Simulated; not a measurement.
**LiBr: from a migration barrier to a jump rate**

All numbers below come from an electronic-structure code, DFT PBE, scalar-relativistic, plane waves, PAW. The runs took a 420 eV cutoff, a Γ-centred 4×4×4 mesh and Gaussian smearing (0.05 eV). No spin polarisation.

In a supercell of 16 sites an atom of Br jumps into a neighbouring Br vacancy, a = 3.90 Å from site to site in the perfect crystal, with a cell charge of +1 (uniform background, no finite-size correction). A nudged elastic band with 7 inner images puts the highest image 0.377 eV above the start and 0.377 eV above the end. Take it as the barrier; the order of the saddle wasn't checked, and the cell is small.

Problem. With an assumed attempt frequency of 10¹³ s⁻¹, how often does the jump happen, and how fast does the vacancy diffuse?

Solution. Transition-state theory gives Γ = ν exp(−E/k_BT), and one such jump direction contributes Γa²/6 to the vacancy's diffusion coefficient averaged over directions:

```
T (K) E/k_BT      Γ (1/s)  Γa²/6 (cm²/s)
  300    14.6   4.6 × 10^6    1.2 × 10^-9
  600     7.3   6.8 × 10^9    1.7 × 10^-6
 1000     4.4  1.3 × 10^11    3.2 × 10^-5
 1500     2.9  5.4 × 10^11    1.4 × 10^-4
```

The rate reaches one jump a second at T = E/(k_B ln 10¹³) = 146 K. The number of equivalent jumps multiplies D if they link up through the crystal; a hop between two sites alone gives no long-range diffusion, which then waits on a higher barrier. In either case the atoms' own diffusion carries the vacancy concentration and a correlation factor besides. Rows above the melting point are formal, and so are rows where E/k_BT falls under about 3, since the theory needs rare jumps.

Problem. How much does an error of 0.1 eV in the barrier matter?

Solution. It multiplies the rate by exp(0.1 eV/k_BT): 48 at 300 K and 3.2 at 1000 K, more than the usual doubt about ν at low temperature.

Cost: 1 run of about 29 core-minutes, on Arm Neoverse V2 (shared hosts).